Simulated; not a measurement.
Crystal: Sc2BC2.

```
Sc C B
1.0
    -1.66295    1.66295    5.33705
     1.66295   -1.66295    5.33705
     1.66295    1.66295   -5.33705
Sc C B
2 2 1
Direct
  0.65241 0.65241 0.00000
  0.34759 0.34759 0.00000
  0.86184 0.86184 0.00000
  0.13816 0.13816 0.00000
  0.00000 0.00000 0.00000
```

Base run:

| Property | Result |
| --- | --- |
| Program | unnamed code |
| Functional | PBEsol |
| Potentials or basis | built-in PAW |
| Cutoff | 420 eV (not typed: the program's choice for these potentials) |
| k mesh | 11 × 11 × 11 |
| Occupations | gaussian, width 0.1 eV |
| Spin | no spin polarisation |

Its results: band gap on the k mesh none (metal or under the smearing width); pressure -2.8 GPa; largest force 0.441 eV/Å.

**Question.** The run is repeated on the same cell with these changes: functional from PBEsol to PBE; occupations from gaussian, width 0.1 eV to gaussian, width 0.02 eV. What comes out?

**Answer.** Band gap on the k mesh none (metal or under the smearing width); pressure 1.4 GPa; largest force 0.291 eV/Å.

Caveats: the PAW data sets come from PBE, with cores solved anew for the run's functional, which leaves a small shift of forces and pressure (some runs).

Wall-clock times with 5 atoms in the input: PBE single point, 4.1 s; PBEsol single point, 7 s. They ran on 2 threads of Arm Neoverse V1. The times give a sense of scale, and aren't a controlled comparison. The hosts were shared with other jobs. The program was a development build.
